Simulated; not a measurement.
The cell comes from COD entry 1523837, which wasn't checked; take it as a given geometry. The listed cell was then made from it by scaling, straining or moving an atom.

An input for GaIr: DFT, PBE, PAW with the program's default frozen-core files, scalar-relativistic.

Command: `dft run input.yaml --threads 1 --pin off --max-ram 2048MiB --backend cpu --events-out ev --progress --plain --runs-dir out` The run took about 2.9 s on 1 thread of a shared machine.

```yaml
crystal:
  lattice:
    - [3.0337445087, 0.0, 0.0]
    - [0.0, 3.0337445087, 0.0]
    - [0.0, 0.0, 3.0337445087]
  atoms:
    - { symbol: Ga, position: [0.0, 0.0, 0.0] }
    - { symbol: Ir, position: [0.5, 0.5, 0.5] }
kpoints:
  mp_grid: { grid: [12, 12, 12] }
scf:
  occupations: { method: fermi_dirac, width: 0.05 }
hamiltonian:
  xc: pbe
  pseudopotentials: { kind: paw }
output:
  forces: true
  stress: true
  eigenvalues: true
  efg: { contact_densities: true }
```

The results part of the log:

```
SCF 1 converged in 6 iterations: F = -15719.048742 eV  dr2 = 9.95e-9
  greatest PAW one-centre occupation: 1.000 electrons in one spin orbital (limit 2), on the Ir atom at site 1 (counted from 0), in its partial waves of l = 0
SCF converged after 6 iterations
Free energy (F): -15719.048742 eV
Harris-Foulkes:  -15719.048742 eV  (|F-HF|=5.27e-9)
Internal energy: -15719.043880 eV  (E = F + TS)
E sigma→0 (E₀):  -15719.046311 eV
Entropy (-TS):   -0.004862 eV (-2.431 meV/atom)
Fermi energy:    20.395083 eV
--- Per-component energies (eV) ---
  E_band       = -78.167864
  E_kinetic    = 743.567035
  E_local      = -2653.630118  (includes V_loc(G=0)·N_el)
  E_nonlocal   = 499.643363
  E_hartree    = 1169.791390
  E_xc         = -338.252423
  E_vxc        = -359.843371  (∫ρ·V_xc dr)
  E_paw        = -11214.961057  (= ΣΔE_a)
  E_vpaw       = -647.493082  (= ΣTr[D̂ρ^β])
  E_aug_tail   = -0.000068  (compensation charges beyond the density's cutoff)
  E_ewald      = -3925.202003
  E_smearing   = -0.004862  (= −TS)
  E_closure    = 0.000000  (closes the sum)
  Σ components = -15719.048742   (vs F -15719.048742, Δ=0.00e0)
--- Forces (eV/Å), atoms counted from 1 ---
  atom   1  Ga    -0.00000000    -0.00000000    -0.00000000
  atom   2  Ir     0.00000000    -0.00000000     0.00000000
  max |Σ_I F_I| component: 9.80e-30 eV/Å
--- Stress (GPa, compression-positive) ---
        5.238521       0.000000       0.000000
        0.000000       5.238521       0.000000
        0.000000       0.000000       5.238521
  P = ⅓ Tr σ = 5.2385 GPa (52.385 kbar)
--- PAW observables at the nuclei: V_zz in 10²¹ V/m², potentials from the cell's mean, atoms counted from 1 ---
  atom   1  Ga V_zz =    -0.000000   η = 0.0000   by run symmetry: forbidden
            electrostatic potential = -4145.778615 V   contact ρ = 187407.845599 e/Å³
  atom   2  Ir V_zz =    +0.000000   η = 0.0000   by run symmetry: forbidden
            electrostatic potential = -15791.493812 V   contact ρ = 11165990.542084 e/Å³
--- Band table (eV; the first three rows and the last of 84) ---
  k-point 0: bands = ["-72.0879", "-28.9678", "-28.9678", "-28.9678", "4.8143", "4.8143", "5.0567", "5.0567", "5.0567", "7.6577", "15.3178", "15.3178", "18.9344", "18.9344", "18.9344", "24.1633", "24.1633", "24.1633", "29.4661"]
  k-point 1: bands = ["-72.0876", "-28.9770", "-28.9671", "-28.9671", "4.8184", "4.8299", "5.0535", "5.0535", "5.0586", "7.7951", "15.3386", "15.3528", "18.7181", "18.7181", "18.9377", "23.4090", "24.5150", "24.5150", "30.0290"]
  k-point 2: bands = ["-72.0868", "-29.0021", "-28.9651", "-28.9651", "4.8297", "4.8721", "5.0447", "5.0447", "5.0639", "8.2019", "15.3839", "15.3968", "18.2196", "18.2196", "18.9468", "22.0146", "25.4226", "25.4226", "30.6924"]
  k-point 83: bands = ["-72.0744", "-29.0753", "-29.0753", "-29.0753", "4.9130", "4.9130", "4.9130", "5.2066", "5.2066", "13.8304", "13.8304", "13.8304", "18.6625", "20.2921", "20.2921", "23.8236", "23.8236", "23.8236", "26.5756"]
```
